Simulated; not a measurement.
HfIr₃: pressure against volume

HfIr₃, Pm-3m, a = 3.924 Å. The structure is a COD entry; whether it is the stable form wasn't checked. The program: PBEsol, PAW, 420 eV, Γ-centred 12×12×12 mesh on 4 atoms, Gaussian smearing 0.10 eV; no spin polarisation. Symmetry fixes shape and atoms, so the cell is only scaled; pressure is positive in compression.

| V (Å³/atom) | P (GPa) |
| --- | --- |
| 14.195 | 21.92 |
| 14.648 | 10.02 |
| 15.101 | 0.00 |
| 15.555 | ? |
| 16.008 | -15.54 |

Q: Take V0 = 15.101 Å³/atom, fit the third-order Birch–Murnaghan form to the other rows, and predict the missing pressure.

A: With the Eulerian strain f = ½[(V0/V)^(2/3) − 1] and y = P/[3f(1 + 2f)^(5/2)], the form is the line y = B0 + 1.5 B0 (B0′ − 4) f. Rows (f, y): 0.02105, 313.1; 0.01026, 309.4; -0.01907, 299.4. Means f = 0.004080, y = 307.30; Σ(Δf)² = 0.0008621, ΣΔfΔy = 0.2943; the slope is their ratio. y = 305.9 + 341.4 f GPa, so B0 = 305.9 GPa and B0′ = 4 + 2 × (341.4)/(3 × 305.9) = 4.74. At V = 15.555, f = -0.00978, y = 302.56 and P = -8.45 GPa. The run gave -8.44 GPa, so the fit is 0.01 GPa too low, a small miss on the scale of the series.

Spin–orbit coupling is left out, which can shift energies with elements as heavy as these.

Cost: 5 runs of about 1.5 core-minutes in all, on Arm Neoverse V2 (shared hosts).